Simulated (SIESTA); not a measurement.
Runs of SIESTA 5.4.2 on PbSe (Clausthalite). It takes space group Fm-3m (No. 225, cubic). Conventional cell: a = 6.121 Å, b = 6.121 Å, c = 6.121 Å, α = 90.00°, β = 90.00°, γ = 90.00°. Pb (site symmetry m-3m) is surrounded by 6 Se at 3.06 Å. Se (site symmetry m-3m) is surrounded by 6 Pb at 3.06 Å. 

| task | level | potentials or basis | cell | force tolerance | optimiser | energy shift | gap on the mesh (eV) | pressure (GPa) | relaxed volume (Å³/atom) |
| --- | --- | --- | --- | --- | --- | --- | --- | --- | --- |
| relaxation of cell and atoms | BLYP | PseudoDojo 0.4 standard (PBE files), DZP (energy shift 0.002 Ry) | relaxed | 0.01 eV/Å | - | 0.002 Ry | 0.83 | 0.0 | (c) |
| band structure | PBE | PseudoDojo 0.4 standard (PBE files), TZP (energy shift 0.002 Ry) | as given | - | - | 0.002 Ry | 0.40 | 3.8 | - |
| band structure | PBEsol | PseudoDojo 0.4 standard (PBEsol files), DZP (energy shift 0.003 Ry; two zetas on semicore shells) | as given | - | - | 0.003 Ry | (a) | 0.9 | - |
| relaxation of cell and atoms | PBE | PseudoDojo 0.4 standard (PBE files), DZDP (energy shift 0.002 Ry) | relaxed | 0.04 eV/Å | Broyden | 0.002 Ry | (b) | 0.1 | 30.91 |

Alike in all rows: no spin polarisation; k mesh 8 × 8 × 8; smearing fermi-dirac 0.05 eV; grid cutoff 500 Ry.

Q: Estimate the missing entries.

A: (a) 0.29; (b) 0.61; (c) 32.98.

Caveats: spin-orbit coupling is left out, which as a rule narrows the gap of such compounds by several tenths of an eV; the basis of atomic orbitals isn't converged, which shifts pressures, moduli and gaps; semicore shells carry a single zeta, which can move pressures by several GPa and volumes by a few percent (some runs); the volume moved by over 15 % (some runs); the potentials were made for another functional, which shifts forces and pressure (some runs); the volume moved by +15 % from the deposited cell, more than functionals usually miss (some runs).

A k mesh can miss the band edges, and the runs leave out spin-orbit coupling on Pb, Se.

Not every run made on this cell is shown here.

Wall-clock times with 2 atoms in the input: PBEsol band structure, 35 s; PBE band structure, 42 s; BLYP cell relaxation, 1.9 min; PBE cell relaxation, 2.6 min. They ran on one thread of Arm Neoverse V1 or Intel Xeon Platinum 8488C (Sapphire Rapids). Launch command of the longest: `siesta PbSe.fdf > PbSe.out 2>&1`. This isn't a like-for-like benchmark. The hosts were shared with other jobs, which can slow a run.
